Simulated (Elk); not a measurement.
**Polar Kerr spectrum of CrIr3 (Pm-3m)**

```xyz
4
Lattice="3.8141 0.0000 0.0000 0.0000 3.8141 0.0000 0.0000 0.0000 3.8141" Properties=species:S:1:pos:R:3 pbc="T T T"
Cr    0.0000    0.0000    0.0000
Ir    0.0000    1.9071    1.9071
Ir    1.9071    1.9071    0.0000
Ir    1.9071    0.0000    1.9071
```

The geometry is a structure from the Materials Project, held fixed and not relaxed.

Settings: PBE, 8×8×8 k mesh, Fermi–Dirac smearing of 0.05 eV. Elk is version 11.2.3 with local patches, all-electron APW+lo. Site moments are integrated in spheres about the atoms. Seed fields start moments on Cr1↓, Ir2↑, Ir3↑, Ir4↑.

Spin–orbit coupling is on, with moments along z. The ground state is converged again, to looser thresholds, on a 12×12×12 mesh, where the moments are read and the optical conductivity of independent particles is summed with a Lorentzian width of 0.5 eV and a Drude term of the same width. θ + iε = −σxy/(σxx √(1 + 4πiσxx/ω)) for light along z, polarised along x, and the spin magnetisation along +z, which has the majority spins' angular momentum along −z.

```json
{"ħω (eV)": "0.30", "rotation θ (°)": "-0.017", "ellipticity ε (°)": "+0.008", "Re σxx (10¹⁵ s⁻¹)": "13.23", "ω Im σxy (10³⁰ s⁻²)": "+0.029"}
{"ħω (eV)": "0.60", "rotation θ (°)": "-0.049", "ellipticity ε (°)": "-0.008", "Re σxx (10¹⁵ s⁻¹)": "9.93", "ω Im σxy (10³⁰ s⁻²)": "+0.103"}
{"ħω (eV)": "0.90", "rotation θ (°)": "-0.055", "ellipticity ε (°)": "-0.075", "Re σxx (10¹⁵ s⁻¹)": "8.73", "ω Im σxy (10³⁰ s⁻²)": "+0.150"}
{"ħω (eV)": "1.20", "rotation θ (°)": "+0.011", "ellipticity ε (°)": "-0.120", "Re σxx (10¹⁵ s⁻¹)": "8.75", "ω Im σxy (10³⁰ s⁻²)": "+0.093"}
{"ħω (eV)": "1.50", "rotation θ (°)": "+0.074", "ellipticity ε (°)": "-0.107", "Re σxx (10¹⁵ s⁻¹)": "9.18", "ω Im σxy (10³⁰ s⁻²)": "-0.041"}
{"ħω (eV)": "1.80", "rotation θ (°)": "+0.116", "ellipticity ε (°)": "-0.071", "Re σxx (10¹⁵ s⁻¹)": "9.55", "ω Im σxy (10³⁰ s⁻²)": "-0.227"}
{"ħω (eV)": "2.10", "rotation θ (°)": "+0.127", "ellipticity ε (°)": "-0.022", "Re σxx (10¹⁵ s⁻¹)": "9.72", "ω Im σxy (10³⁰ s⁻²)": "-0.390"}
{"ħω (eV)": "2.39", "rotation θ (°)": "+0.110", "ellipticity ε (°)": "0.000", "Re σxx (10¹⁵ s⁻¹)": "9.60", "ω Im σxy (10³⁰ s⁻²)": "-0.409"}
{"ħω (eV)": "2.69", "rotation θ (°)": "+0.124", "ellipticity ε (°)": "0.000", "Re σxx (10¹⁵ s⁻¹)": "9.09", "ω Im σxy (10³⁰ s⁻²)": "-0.488"}
{"ħω (eV)": "2.99", "rotation θ (°)": "+0.151", "ellipticity ε (°)": "+0.046", "Re σxx (10¹⁵ s⁻¹)": "8.38", "ω Im σxy (10³⁰ s⁻²)": "-0.596"}
{"ħω (eV)": "3.29", "rotation θ (°)": "+0.121", "ellipticity ε (°)": "+0.107", "Re σxx (10¹⁵ s⁻¹)": "7.68", "ω Im σxy (10³⁰ s⁻²)": "-0.435"}
{"ħω (eV)": "3.59", "rotation θ (°)": "+0.074", "ellipticity ε (°)": "+0.113", "Re σxx (10¹⁵ s⁻¹)": "7.05", "ω Im σxy (10³⁰ s⁻²)": "-0.221"}
{"ħω (eV)": "3.89", "rotation θ (°)": "+0.061", "ellipticity ε (°)": "+0.111", "Re σxx (10¹⁵ s⁻¹)": "6.55", "ω Im σxy (10³⁰ s⁻²)": "-0.155"}
{"ħω (eV)": "4.19", "rotation θ (°)": "+0.052", "ellipticity ε (°)": "+0.123", "Re σxx (10¹⁵ s⁻¹)": "6.16", "ω Im σxy (10³⁰ s⁻²)": "-0.101"}
{"ħω (eV)": "4.49", "rotation θ (°)": "+0.038", "ellipticity ε (°)": "+0.147", "Re σxx (10¹⁵ s⁻¹)": "5.78", "ω Im σxy (10³⁰ s⁻²)": "-0.026"}
{"ħω (eV)": "4.79", "rotation θ (°)": "+0.001", "ellipticity ε (°)": "+0.178", "Re σxx (10¹⁵ s⁻¹)": "5.36", "ω Im σxy (10³⁰ s⁻²)": "+0.126"}
{"ħω (eV)": "5.09", "rotation θ (°)": "-0.064", "ellipticity ε (°)": "+0.190", "Re σxx (10¹⁵ s⁻¹)": "4.95", "ω Im σxy (10³⁰ s⁻²)": "+0.319"}
{"ħω (eV)": "5.39", "rotation θ (°)": "-0.136", "ellipticity ε (°)": "+0.160", "Re σxx (10¹⁵ s⁻¹)": "4.61", "ω Im σxy (10³⁰ s⁻²)": "+0.458"}
{"ħω (eV)": "5.69", "rotation θ (°)": "-0.183", "ellipticity ε (°)": "+0.102", "Re σxx (10¹⁵ s⁻¹)": "4.35", "ω Im σxy (10³⁰ s⁻²)": "+0.500"}
{"ħω (eV)": "5.99", "rotation θ (°)": "-0.200", "ellipticity ε (°)": "+0.025", "Re σxx (10¹⁵ s⁻¹)": "4.12", "ω Im σxy (10³⁰ s⁻²)": "+0.460"}
{"ħω (eV)": "6.29", "rotation θ (°)": "-0.167", "ellipticity ε (°)": "-0.044", "Re σxx (10¹⁵ s⁻¹)": "3.96", "ω Im σxy (10³⁰ s⁻²)": "+0.333"}
{"ħω (eV)": "6.59", "rotation θ (°)": "-0.120", "ellipticity ε (°)": "-0.069", "Re σxx (10¹⁵ s⁻¹)": "3.85", "ω Im σxy (10³⁰ s⁻²)": "+0.220"}
{"ħω (eV)": "6.88", "rotation θ (°)": "-0.082", "ellipticity ε (°)": "-0.067", "Re σxx (10¹⁵ s⁻¹)": "3.78", "ω Im σxy (10³⁰ s⁻²)": "+0.148"}
```

Task: What spin and orbital moments go with this spectrum?

Result: Site moments (μB): Cr1 -1.60, Ir2 0.18, Ir3 0.18, Ir4 0.18. Cell moment -1.21 μB. Orbital moments in the spheres (μB, signed like the spin moments): Cr1 -0.043, Ir2 +0.038, Ir3 +0.048, Ir4 +0.038.

Elk makes no search for lower states. An unnamed-code run of the same cell ends with similar spin moments, but no second code checked the orbital moments or the optical spectrum, which moves with the basis, the empty states and the mesh. Elk adds the coupling by second variation, which makes splittings of heavy p states low. The magnetic state is the one that this cell and start allow. It needn't be the compound's measured order, which may need a larger cell or be absent.

The Elk run behind this (4 atoms in its input) needed 41 min of wall time on 2 threads of Arm Neoverse V2. Command: `OMP_NUM_THREADS=2 elk`. The host was shared, so the time is rough.
